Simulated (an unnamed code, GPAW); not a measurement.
## Equation of state of TaRu under PBEsol

```cif
data_structure
_symmetry_space_group_name_H-M 'Pm-3m'
_symmetry_Int_Tables_number 221
_cell_length_a 3.1870
_cell_length_b 3.1870
_cell_length_c 3.1870
_cell_angle_alpha 90.000
_cell_angle_beta 90.000
_cell_angle_gamma 90.000
_cell_volume 32.37
loop_
_atom_site_label
_atom_site_type_symbol
_atom_site_symmetry_multiplicity
_atom_site_Wyckoff_symbol
_atom_site_fract_x
_atom_site_fract_y
_atom_site_fract_z
_atom_site_occupancy
Ta1 Ta 1 b 0.50000 0.50000 0.50000 1
Ru1 Ru 1 a 0.00000 0.00000 0.00000 1
```

The cell was scaled at fixed shape and fractions and run with the unnamed code, all-electron LAPW, scalar-relativistic; PBEsol, k mesh 8 × 8 × 8 on the cell of 2 atoms, fermi-dirac occupations of 0.05 eV, no spin polarisation, no spin-orbit coupling. Energies are those that the program minimises, any entropy of the smearing included. For a metal such a mesh isn't converged to the digits shown.

| V (Å³/atom) | energy over the lowest row (meV/atom) |
| --- | --- |
| 15.2140 | 4.72 |
| 15.5377 | 0.00 |
| 15.8614 | 6.58 |
| 16.1851 | 23.29 |
| 16.5088 | 49.05 |
| 16.8325 | ? |
| 17.1562 | 124.01 |

Fit the third-order Birch-Murnaghan form, give V0, B0 and B′, and predict the energy left open.

With y = (V0/V)^(2/3), E = E0 + (9 V0 B0/16) [(y - 1)³ B′ + (y - 1)² (6 - 4y)]. Least squares through the rows shown give V0 = 15.5052 Å³/atom, E0 = -0.06 meV, B0 = 270.9 GPa (1 eV/Å³ = 160.218 GPa) and B′ = 4.36, with a largest miss of 0.04 meV. At V = 16.8325 the form with these constants gives 82.88 meV; the run gave 82.91 meV an atom. Other set-ups at this level, from all their volumes (Å³/atom, GPa): GPAW, PAW data sets generated for this functional: V0 15.515, B0 270.2.

Cubic TaRu comes out as a very stiff metal, with its energy minimum at a clearly smaller volume than that of the listed cell. The stiffness fits a d band filled to near its middle: combining a group 5 with a group 8 metal occupies mostly bonding d states and leaves most antibonding ones empty. Compression is resisted by the rising kinetic energy of the sp electrons and by core overlap, while expansion weakens the d-d overlap, which explains the softening towards larger volume and the positive B′.

The open energy is reproduced closely, but it lies between fitted rows, so it tests the smoothness of the curve more than its reach. The agreement with GPAW suggests that the PAW data sets add little error here; it doesn't test the functional itself.

A high bulk modulus doesn't make the cubic phase stable against shear: TaRu is known to transform martensitically from this structure to lower symmetry on cooling, a distortion that scaling at fixed shape can't reveal.

Wall-clock times with 2 atoms in the input: PBEsol equation of state in the unnamed code, 2.9 min on one thread of Arm Neoverse V1. Each time covers all that its run computed. The hosts were shared with other jobs. The unnamed code was a development build.
